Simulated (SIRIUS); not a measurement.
TaRu:

```xyz
2
Lattice="1.6541 -2.3416 0.0000 1.6541 2.3416 0.0000 0.0000 0.0000 4.1624" Properties=species:S:1:pos:R:3 pbc="T T T"
Ta    1.6541    0.0000    2.0812
Ru    0.0000    0.0000    0.0000
```

The cell comes from a database or a generator and needn't be the stable form of this composition.

Base run:

* Program: SIRIUS 7.10.0
* Functional: PBE
* Potentials or basis: GBRV 1.5 PBE (ultrasoft)
* Cutoff: 557 eV
* Density cutoff: 5442 eV
* k mesh: 7 × 7 × 5
* Occupations: fermi-dirac, width 0.05 eV
* Spin: no spin polarisation

Its results: band gap on the k mesh none (metal or under the smearing width); pressure -1.6 GPa.

Question: The run is repeated on the same cell with these changes: potentials or basis from GBRV 1.5 PBE (ultrasoft) to PseudoDojo 0.4.1 PBE standard (scalar relativistic); cutoff from 557 eV to 1152 eV; density cutoff from 5442 eV to 4606 eV. What comes out?

Answer: Band gap on the k mesh none (metal or under the smearing width); pressure -0.3 GPa.

Of two timed runs behind this (PBE single point; inputs of 2 atoms), the shorter needed 35 s of wall time and the longer 70 s, on one thread of Arm Neoverse V2. The hosts were shared with other jobs, which can slow a run.
